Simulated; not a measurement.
Stationary points along a deformation path in CdTe

These are results of DFT PBE, scalar-relativistic, plane waves, PAW, not measurements. Settings: plane waves to 420 eV, k-mesh 9×9×4 (Γ-centred), Gaussian smearing 0.05 eV. No spin polarisation. Energies are free energies at this smearing, counted from the undisturbed cell; pressure is positive in compression.

Zero of the scan (as given, not relaxed at this level; it stands at 1.0 GPa; this wurtzite form isn't the usual structure):

```
Cd Te
1.0
     4.63327    0.00000    0.00000
    -2.31663    4.01253    0.00000
     0.00000    0.00000    7.60243
Cd Te
2 2
Cartesian
  0.0000 2.6750 0.0028
  2.3166 1.3375 3.8040
  0.0000 2.6750 2.8481
  2.3166 1.3375 6.6494
```

At fixed volume and fractional coordinates, lengths along (0.000, 0.000, 1.000) are scaled against those across it; ρ is that ratio over its starting value. V = 35.334 Å³/atom. Δσ is the stress along the axis less the mean stress across it (compression positive).

| ρ | ΔE (meV/atom) | Δσ (GPa) | space group |
| --- | --- | --- | --- |
| 0.850 | 167.0 | 15.36 | P6_3mc |
| 0.920 | 40.0 | 6.84 | P6_3mc |
| 1.000 | 0.0 | 0.01 | P6_3mc |
| 1.100 | 42.2 | -5.71 | P6_3mc |
| 1.200 | 140.6 | -9.49 | P6_3mc |

Task: How does the stress give the slope of the energy, and where is the energy stationary?

Result: Along the path d ln(length) is 2/3 d ln ρ on the axis and −1/3 d ln ρ across it, so dE/d ln ρ = −(2/3) V Δσ: the energy falls with ρ where Δσ is positive. Δσ vanishes or changes sign at ρ = 1.000 (P6_3mc), a minimum at 0.0 meV/atom. Pairs of stationary points between two samples would go unseen, and could change a minimum read from distant neighbours into a maximum.

Task: Integrate that slope from ρ = 1 to 0.850 by the trapezoid rule.

Result: With V/N in Å³ and 1 eV/Å³ = 160.2 GPa the slopes at ρ = 1.000, 0.920, 0.850 are -1, -1006, -2258 meV/atom per unit of ln ρ. The steps add 42.0 + 129.1 = 171.1 meV/atom, against 167.0 from the energies; the trapezoid rule misses the curvature of the slope within each step.

Forces appear on the atoms along this scan, and letting them relax would lower the energy and soften the response.

Cost: 5 of the runs behind this (PBE single point; inputs of 4 atoms) took 35 to 38 s of wall time each (median 36 s), on one thread (processor not recorded). The program was a development build.
